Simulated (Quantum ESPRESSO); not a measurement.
The system is SiC (Moissanite 3C).

```
CELL_PARAMETERS angstrom
0.00000 2.17900 2.17900
2.17900 0.00000 2.17900
2.17900 2.17900 0.00000
ATOMIC_POSITIONS crystal
Si 0.00000 0.00000 0.00000
C 0.75000 0.75000 0.75000
```

```yaml
Program: Quantum ESPRESSO 7.5
Task: phonons
Functional: PBE
Dispersion: D3(BJ)
Potentials_or_basis: PseudoDojo 0.4.1 SR PBE standard
Cutoff: 1116 eV
Density_cutoff: 4463 eV
k_mesh: 6 × 6 × 6, shifted
Occupations: fermi-dirac, width 0.05 eV
Spin: no spin polarisation
Mixing_beta: 0.5
Most_SCF_iterations: 120
SCF_threshold: 4e-10 Ry
```

The cell and the atoms were relaxed first, to 10.28 Å³/atom (a = 3.075 Å, b = 3.075 Å, c = 3.075 Å, α = 60.00°, β = 60.00°, γ = 60.00°), and the response was taken there.

The first run showed a gap, so the response started from a second, tighter run with fixed occupations.

How polar is the lattice: what are the Born charges, the two dielectric constants and the LO-TO splitting?

Born charges ±2.71 e; dielectric constants 6.91 (electrons alone) and 10.19 (static); transverse and longitudinal modes at 796 and 967 cm⁻¹.

Time and hardware: the Quantum ESPRESSO run behind this needed 77 s of wall time on one thread of Intel Xeon Platinum 8375C (Ice Lake). The host was shared, so the time is rough.
